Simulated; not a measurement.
# IrO2: response to strain

IrO2 is deformed so: equal xx and yy strain of -1 %. What stress and forces result, by LAPW, PAW and all-electron datasets made for the crystal?

Program: an electronic-structure code. Level of theory: DFT PBE, scalar-relativistic. These are calculated values, not measurements.

## 1. The system as given

It takes space group P4_2/mnm (No. 136, tetragonal). Conventional cell: a = 4.499 Å, b = 4.499 Å, c = 3.146 Å, α = 90.00°, β = 90.00°, γ = 90.00°. Around Ir (site symmetry mmm) lie 6 O at 1.98 Å. O (site symmetry m2m) has 3 Ir at 1.98 Å as nearest neighbours.

As a file:

```
Ir O
1.0
     4.49900    0.00000    0.00000
     0.00000    4.49900    0.00000
     0.00000    0.00000    3.14600
Ir O
2 4
Direct
  0.00000 0.00000 0.00000
  0.50000 0.50000 0.50000
  0.31100 0.31100 0.00000
  0.18900 0.81100 0.50000
  0.68900 0.68900 0.00000
  0.81100 0.18900 0.50000
```

Atoms are numbered in the order of the input: Ir1, Ir2, O3, O4, O5, O6.

## 2. After the deformation

Space group P4_2/mnm before, P4_2/mnm after.

## 3. Full-potential LAPW

Contents of input.yaml:

```yaml
crystal:
  lattice:
    - [4.45401, 0.0, 0.0]
    - [0.0, 4.45401, 0.0]
    - [0.0, 0.0, 3.146]
  atoms:
    - { symbol: Ir, position: [0.0, 0.0, 0.0] }
    - { symbol: Ir, position: [0.5, 0.5, 0.5] }
    - { symbol: O, position: [0.311, 0.311, 0.0] }
    - { symbol: O, position: [0.189, 0.811, 0.5] }
    - { symbol: O, position: [0.689, 0.689, 0.0] }
    - { symbol: O, position: [0.811, 0.189, 0.5] }
kpoints:
  mp_grid: { grid: [8, 8, 11] }
  band_path:
    path:
      - [0.0, 0.0, 0.0]
      - [0.0, 0.5, 0.0]
      - [0.5, 0.5, 0.0]
      - [0.0, 0.0, 0.0]
      - [0.0, 0.0, 0.5]
      - [0.0, 0.5, 0.5]
      - [0.5, 0.5, 0.5]
      - [0.0, 0.0, 0.5]
      - [0.0, 0.5, 0.0]
    npoints: 5
scf:
  occupations: { method: fermi_dirac, width: 0.05 }
hamiltonian:
  xc: pbe
  pseudopotentials: { kind: all_electron, lapw: { basis_error: 0.0005 } }
output:
  forces: true
  stress: true
  eigenvalues: true
```

The run is started by

```sh
dft run input.yaml --threads 2 --pin off --max-ram 6144MiB --backend cpu --events-out ev --progress --plain --runs-dir out
```

Standard output, shortened:

```text
LAPW: plane waves up to 11.524 Å⁻¹, error target 5.0e-4 eV per atom; small_component_spin mean_spin; O in spheres of 0.848 Å, 8 of its electrons in bands, Dirac shells []; Ir in spheres of 1.111 Å, 49 of its electrons in bands, Dirac shells []
[...]
Pseudopotentials: kind: all_electron
Pseudopotential: Ir, LAPW, valence charge 49, Koelling and Harmon's equation, gaussian nucleus
Pseudopotential: O, LAPW, valence charge 8, Koelling and Harmon's equation, gaussian nucleus
Functional definition: PBE
[...]
Crystal: 6 atoms, lattice volume = 62.411 Å³
Basis set: ecut = 505.9373393160534 eV, 1583 PW (Γ), exchange–correlation at level 2
Bands: 78, of which v1, the nominal top of the filled ones, is band 65 counted from 1 (64 counted from 0)
Symmetry: 16 space group operations
Space group: P42/mnm (ITA 136), of the structure as read, at distance tolerance 4.0e-5 Å
k-points: 90 of 704
[...]
SCF iter   1: F=—  HF=-978243.727028 eV  |F-HF|=—  |Δ(HF+E_count)|=         —  Δρ=1.22e-1  dr2=8.75e0  ethr=6.73e-3  ⟨swp⟩=2.0  Hψ=44482  notcnv=0
[...]
the basis was enlarged: its passes take 2.7 MiB over the memory plan, 2 of 2 planned eigensolver slots
[...]
SCF iter   9: F=-978240.258986 eV  HF=-978240.258986 eV  |F-HF|=7.45e-9  |Δ(HF+E_count)|=   1.98e-7  Δρ=3.41e-6  dr2=2.00e-9  ethr=1.06e-10  ⟨swp⟩=3.0  Hψ=22460  notcnv=0
[...]
NSCF: frozen V_eff on 41 k-points
SCF converged after 9 iterations
Free energy (F): -978240.258986 eV
[...]
E sigma→0 (E₀):  -978240.247694 eV
Entropy (-TS):   -0.022585 eV (-3.764 meV/atom)
Fermi energy:    17.920398 eV
[...]
--- Forces (eV/Å), atoms counted from 1 ---
  atom   1  Ir     0.00000000    -0.00000000     0.00000000
  atom   2  Ir     0.00000000     0.00000000     0.00000000
  atom   3  O     -0.38427681    -0.38427681     0.00000000
  atom   4  O      0.38427681    -0.38427681     0.00000000
  atom   5  O      0.38427681     0.38427681     0.00000000
  atom   6  O     -0.38427681     0.38427681     0.00000000
[...]
--- Stress (GPa, compression-positive) ---
       11.658249       0.000000       0.000000
        0.000000      11.658249       0.000000
        0.000000       0.000000      17.531189
  P = ⅓ Tr σ = 13.6159 GPa (136.159 kbar)
--- Band table (eV; the first three rows and the last of 90) ---
[...]
```

Run time: 78 s. Hardware: 2 threads of Intel Xeon 6975P-C (Granite Rapids), shared host; peak memory 1.7 GiB.

Read from it: pressure 13.62 GPa; no gap; largest force 0.543 eV/Å.

## 4. Frozen-core PAW

Contents of input.yaml:

```yaml
crystal:
  lattice:
    - [4.45401, 0.0, 0.0]
    - [0.0, 4.45401, 0.0]
    - [0.0, 0.0, 3.146]
  atoms:
    - { symbol: Ir, position: [0.0, 0.0, 0.0] }
    - { symbol: Ir, position: [0.5, 0.5, 0.5] }
    - { symbol: O, position: [0.311, 0.311, 0.0] }
    - { symbol: O, position: [0.189, 0.811, 0.5] }
    - { symbol: O, position: [0.689, 0.689, 0.0] }
    - { symbol: O, position: [0.811, 0.189, 0.5] }
kpoints:
  mp_grid: { grid: [8, 8, 11] }
scf:
  occupations: { method: fermi_dirac, width: 0.05 }
hamiltonian:
  xc: pbe
  pseudopotentials: { kind: paw }
output:
  forces: true
  stress: true
  eigenvalues: true
  efg: { contact_densities: true }
  write_density: true
  write_potential: true
  elf: true
  volumetric_format: npy
```

The run is started by

```sh
dft run input.yaml --threads 2 --pin off --max-ram 6144MiB --backend cpu --events-out ev --progress --plain --runs-dir out
```

Standard output:

```text
Ir: output.efg is read without spin–orbit coupling, which moves field gradients at and beside such atoms by some per cent and up to a factor of two; PAW files take it under magnetization.noncollinear and magnetization.spin_orbit
Engine: dft
Pseudopotentials: kind: paw
Pseudopotential: Ir, paw, valence charge 17, recommended cutoff 420 eV (normal)
Pseudopotential: O, paw, valence charge 6, recommended cutoff 420 eV (normal)
[... 1 set-up line as earlier in the session ...]
  parameter kappa = 0.804
  parameter beta = 0.06672455060314922
  exchange = pbe_x(kappa = kappa, mu = beta*pi^2/3)
  correlation = pbe_c(beta = beta)
Crystal: 6 atoms, lattice volume = 62.411 Å³
Basis set: ecut = 420 eV, 1243 PW (Γ), exchange–correlation on 60×60×48 points (8 copies of the dense FFT grid, shifted against one another)
Bands: 35, of which v1, the nominal top of the filled ones, is band 29 counted from 1 (28 counted from 0)
[... 2 set-up lines as earlier in the session ...]
k-points: 90 of 704
Non-local potential: Ir, projectors of the file, l = 0: 3, l = 1: 2, l = 2: 2, l = 3: 1
Non-local potential: O, projectors of the file, l = 0: 2, l = 1: 2, l = 2: 1
PAW form: soft (Blöchl's): semilocal exchange-correlation on the pseudo side does not see the compensation charge
PAW one-centre angular grid: Ir, 590 points (default); XC on 64 Gauss nodes
PAW one-centre angular grid: O, 110 points (default); XC on 64 Gauss nodes
Initial density: superposition of atomic densities (neutral atoms: chi_scale 0, normalization atom), corrected by the library's trained network
Initial wavefunctions: pseudopotential atomic-orbital guess
Functional: x = pbe(κ = 0.804, μ = 0.2195149727645171), c = pbe(β = 0.06672455060314922)
SCF iter   1: F=—  HF=-26135.137667 eV  |F-HF|=—  |Δ(HF+E_count)|=         —  Δρ=4.32e-3  dr2=7.02e-3  ethr=1.77e-3  ⟨swp⟩=5.8  Hψ=11880  notcnv=0  defer=8
preconditioner: auto → LDOS  [metal: Δε(μ)=0.005 eV  Ē_g=11.341 eV  σ=0.050 eV  W_gap=0.02  n_scr=18 (ndim 8)  ℏωp=30.5 eV  f_vac=0.026  D(μ)=2.79/eV (n_scr^D=30)  β→1.0]
SCF iter   2: F=—  HF=-26135.139575 eV  |F-HF|=—  |Δ(HF+E_count)|=   1.91e-3  Δρ=1.66e-3  dr2=5.21e-4  ethr=1.21e-5  ⟨swp⟩=2.0  Hψ=5787  notcnv=0  defer=56
SCF iter   3: F=—  HF=-26135.139556 eV  |F-HF|=—  |Δ(HF+E_count)|=   1.94e-5  Δρ=6.51e-4  dr2=2.77e-4  ethr=8.98e-7  ⟨swp⟩=2.0  Hψ=5090  notcnv=0  defer=56
SCF iter   4: F=—  HF=-26135.139505 eV  |F-HF|=—  |Δ(HF+E_count)|=   5.14e-5  Δρ=2.77e-4  dr2=3.01e-5  ethr=4.77e-7  ⟨swp⟩=2.3  Hψ=4766  notcnv=0  defer=56
SCF iter   5: F=—  HF=-26135.139509 eV  |F-HF|=—  |Δ(HF+E_count)|=   4.81e-6  Δρ=5.76e-5  dr2=1.48e-6  ethr=5.19e-8  ⟨swp⟩=2.6  Hψ=4716  notcnv=0  defer=56
SCF iter   6: F=-26135.139509 eV  HF=-26135.139509 eV  |F-HF|=1.06e-8  |Δ(HF+E_count)|=   1.56e-7  Δρ=7.58e-6  dr2=1.93e-8  ethr=1.72e-10  ⟨swp⟩=10.4  Hψ=22495  notcnv=0
SCF 1 converged in 6 iterations: F = -26135.139509 eV  dr2 = 1.93e-8
SCF converged after 6 iterations
Free energy (F): -26135.139509 eV
Harris-Foulkes:  -26135.139509 eV  (|F-HF|=1.06e-8)
Internal energy: -26135.116927 eV  (E = F + TS)
E sigma→0 (E₀):  -26135.128218 eV
Entropy (-TS):   -0.022582 eV (-3.764 meV/atom)
Fermi energy:    15.078974 eV
--- Per-component energies (eV) ---
  E_band       = -431.255712
  E_kinetic    = 1946.661534
  E_local      = -4391.800078  (includes V_loc(G=0)·N_el)
  E_nonlocal   = 339.670631
  E_hartree    = 1625.889829
  E_xc         = -826.817966
  E_vxc        = -971.376848  (∫ρ·V_xc dr)
  E_paw        = -19079.383473  (= ΣΔE_a)
  E_vpaw       = -606.193602  (= ΣTr[D̂ρ^β])
  E_aug_tail   = 0.010169  (compensation charges beyond the density's cutoff)
  E_ewald      = -5749.347573
  E_smearing   = -0.022582  (= −TS)
  E_closure    = 0.000000  (closes the sum)
  Σ components = -26135.139509   (vs F -26135.139509, Δ=0.00e0)
--- Forces (eV/Å), atoms counted from 1 ---
  atom   1  Ir     0.00000000    -0.00000000     0.00000000
  atom   2  Ir     0.00000000     0.00000000     0.00000000
  atom   3  O     -0.38058977    -0.38058977     0.00000000
  atom   4  O      0.38058977    -0.38058977     0.00000000
  atom   5  O      0.38058977     0.38058977     0.00000000
  atom   6  O     -0.38058977     0.38058977     0.00000000
  max |Σ_I F_I| component: 2.78e-16 eV/Å
--- Stress (GPa, compression-positive) ---
       11.552344       0.000000       0.000000
        0.000000      11.552344       0.000000
        0.000000       0.000000      17.353462
  P = ⅓ Tr σ = 13.4861 GPa (134.861 kbar)
--- PAW observables at the nuclei: V_zz in 10²¹ V/m², potentials from the cell's mean, atoms counted from 1 ---
  atom   1  Ir V_zz =   -14.516632   η = 0.2405   by run symmetry: allowed
            electrostatic potential = -15783.714444 V   contact ρ = 11166047.214822 e/Å³
  atom   2  Ir V_zz =   -14.516632   η = 0.2405   by run symmetry: allowed
            electrostatic potential = -15783.714444 V   contact ρ = 11166047.214822 e/Å³
  atom   3  O  V_zz =    -9.462092   η = 0.1574   by run symmetry: allowed
            electrostatic potential = -630.257053 V   contact ρ = 2156.577225 e/Å³
  atom   4  O  V_zz =    -9.462092   η = 0.1574   by run symmetry: allowed
            electrostatic potential = -630.257053 V   contact ρ = 2156.577225 e/Å³
  atom   5  O  V_zz =    -9.462092   η = 0.1574   by run symmetry: allowed
            electrostatic potential = -630.257053 V   contact ρ = 2156.577225 e/Å³
  atom   6  O  V_zz =    -9.462092   η = 0.1574   by run symmetry: allowed
            electrostatic potential = -630.257053 V   contact ρ = 2156.577225 e/Å³
--- Band table (eV; the first three rows and the last of 90) ---
  k-point 0: bands = ["-78.3468", "-78.3449", "-35.3461", "-35.3461", "-35.2810", "-35.2627", "-35.0756", "-35.0756", "-6.4724", "-5.2485", "-3.9997", "-3.9997", "4.9553", "5.1686", "6.7469", "6.7469", "6.9282", "9.7016", "10.0175", "10.0175", "11.2823", "12.0051", "12.0051", "12.4403", "12.5715", "12.5727", "12.5727", "12.7388", "12.9202", "15.9717", "16.3677", "19.4177", "19.5607", "19.5607", "20.9895"]
  k-point 1: bands = ["-78.3465", "-78.3447", "-35.3453", "-35.3453", "-35.2904", "-35.2728", "-35.0744", "-35.0744", "-6.3862", "-5.1966", "-4.0533", "-4.0533", "5.0717", "5.2562", "6.8215", "6.8215", "7.0159", "9.3668", "10.0800", "10.0800", "10.7534", "11.4675", "11.4675", "12.5341", "12.6744", "12.7928", "13.0089", "13.1323", "13.1323", "16.1718", "16.2767", "19.3055", "19.3055", "19.6272", "20.8341"]
  k-point 2: bands = ["-78.3458", "-78.3442", "-35.3432", "-35.3432", "-35.3154", "-35.3001", "-35.0710", "-35.0710", "-6.1438", "-5.0630", "-4.1935", "-4.1935", "5.4075", "5.5003", "7.0239", "7.0239", "7.2763", "8.6225", "9.8492", "10.2004", "10.2004", "10.8381", "10.8381", "12.0850", "12.8483", "13.1031", "13.2171", "13.8644", "13.8644", "16.0149", "16.6702", "18.7547", "18.7547", "19.7555", "20.8560"]
  k-point 89: bands = ["-78.3429", "-78.3429", "-35.3912", "-35.3912", "-35.3371", "-35.3371", "-35.0605", "-35.0605", "-4.8202", "-4.8202", "-4.7289", "-4.7289", "6.5453", "6.5453", "6.9269", "6.9269", "7.4433", "7.4433", "9.3300", "9.3300", "10.5981", "10.5981", "11.5971", "11.5971", "13.1503", "13.1503", "13.7733", "13.7733", "14.6103", "14.6103", "17.5074", "17.5074", "18.3842", "18.3842", "24.3064"]
```

Run time: 3.8 s. Hardware: 2 threads of Intel Xeon 6975P-C (Granite Rapids), shared host; peak memory 0.54 GiB.

This run gives: pressure 13.49 GPa; no gap; largest force 0.538 eV/Å; Vzz Ir1 -14.52 (η = 0.24), O3 -9.46 (η = 0.16) (10²¹ V/m²).

Density in a lattice plane of the grid's cell (edges 4.45 and 4.45 Å, at 0.000 of the third edge), which holds Ir and O.

Ten even steps from ' ' (0.04 e/Å³) to '@' (9.00 e/Å³):
```
@@@@%%++::..                          ..::==##@@
%%##**--..                              ..::++##
====--..                        ............::--
......                      ..::----::....  ....
                          ..::++****++--..      
                          ..--**%%%%**==..      
                          ..--++####**--..      
                            ..--====--::        
                              ........          
                                                
            ........                            
          ::--====--..                          
        ..--**####++--..                        
        ..==**%%%%**--..                        
        ..--++****++::..                        
......  ....::----::..                      ....
==--::............                        ..--==
%%##++::..                              ..--**##
@@@@##==::..                          ..::++%%@@
@@@@@@**--..                          ..--**@@@@
```
Columns run along the first of these edges and rows up along the second, over one cell in 24 and 20 even steps from the bottom left corner. Atoms in the plane (fractional): Ir at (0.00, 0.00), O at (0.31, 0.31), O at (0.69, 0.69).

ELF in the same plane.

Ten even steps from ' ' (0.02) to '@' (0.84):
```
++**%%%%%%**==::..          ..::::::::--++**##**
%%%%%%%%##++==::..      ..--++****++--::::==**##
%%%%%%##++==--..      ..==**%%@@@@%%##++::::==**
++****++==--..        ::**%%@@@@@@@@@@%%**--::==
--====--::..        ..--##@@@@%%##**%%@@%%++::::
::::::....          ..--##@@@@**----**@@@@##==::
....                  ::++%%%%##++++##@@@@%%==::
                      ..--**%%%%%%%%@@@@@@##==..
        ..::----::..    ..--**##%%@@@@@@%%++::  
      ::++**####**==::..  ..::==**####**++::    
    ::++%%@@@@@@%%##**--..    ..::----::..      
  ..==##@@@@@@%%%%%%%%**--..                    
..::==%%@@@@##++++##%%%%++::                  ..
::::==##@@@@**----**@@@@##--..          ....::::
--::::++%%@@%%**##%%@@@@##--..        ..::--====
++==::--**%%@@@@@@@@@@%%**::        ..--==++****
%%**==::::++##%%@@@@%%**==..      ..--==++##%%%%
%%##**==::::--++****++--..      ..::==++##%%%%%%
++**##**++--::::::::..          ..::==**%%%%%%**
--==##%%##++--::..              ..::--++##%%##==
```
Columns run along the first of these edges and rows up along the second, over one cell in 24 and 20 even steps from the bottom left corner. Atoms in the plane (fractional): Ir at (0.00, 0.00), O at (0.31, 0.31), O at (0.69, 0.69).

Both are smooth fields of the valence electrons: close to the nuclei they are not physical.

Maxima of ELF outside the ion cores: 0.84 beside O, off the lines to its neighbours, 0.5 Å from O; 0.83 in the shell around O, 0.6 Å from O; 0.83 on the O–Ir line, 0.6 Å from O.

(Continued in part 2 of 2.)
